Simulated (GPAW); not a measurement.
The system is TlBr.

```
Tl Br
1.0
     3.98000    0.00000    0.00000
     0.00000    3.98000    0.00000
     0.00000    0.00000    3.98000
Tl Br
1 1
Cartesian
  0.0000 0.0000 0.0000
  1.9900 1.9900 1.9900
```

Base run:

```yaml
Program: GPAW 26.7.0
Functional: mBEEF
Potentials_or_basis: GPAW PAW data sets (gpaw-data 1.2.1)
Cutoff: 600 eV
Basis: pw
k_mesh: 6 × 6 × 6
Occupations: fermi-dirac, width 0.05 eV
Spin: spin-orbit coupling, no magnetisation
```

Its results: band gap on the k mesh 1.51 eV, indirect (least direct gap 2.16 eV); pressure 1.8 GPa.

**Question.** The run is repeated on the same cell with these changes: functional from mBEEF to rSCAN; spin axis theta (degrees) from 54.7 to 90. What comes out?

**Answer.** Band gap on the k mesh 1.40 eV, indirect (least direct gap 1.95 eV); pressure 0.2 GPa.

Caveats: spin-orbit coupling was added after a scalar SCF, so levels and gaps hold it while energy, forces, pressure and moments don't; this program's spin-orbit splittings come out too wide for heavy elements; the PAW data sets were made with another functional, which shifts forces and pressure a little.

A k mesh can miss the band edges.

Wall times with 2 atoms in the input: rSCAN band structure, 2 min on one thread of Intel Xeon at 2.6 GHz (Ice Lake); mBEEF band structure, 3.3 min on one thread of Arm Neoverse V1. The times give a sense of scale, and aren't a controlled comparison. The hosts were shared, so the times are rough.
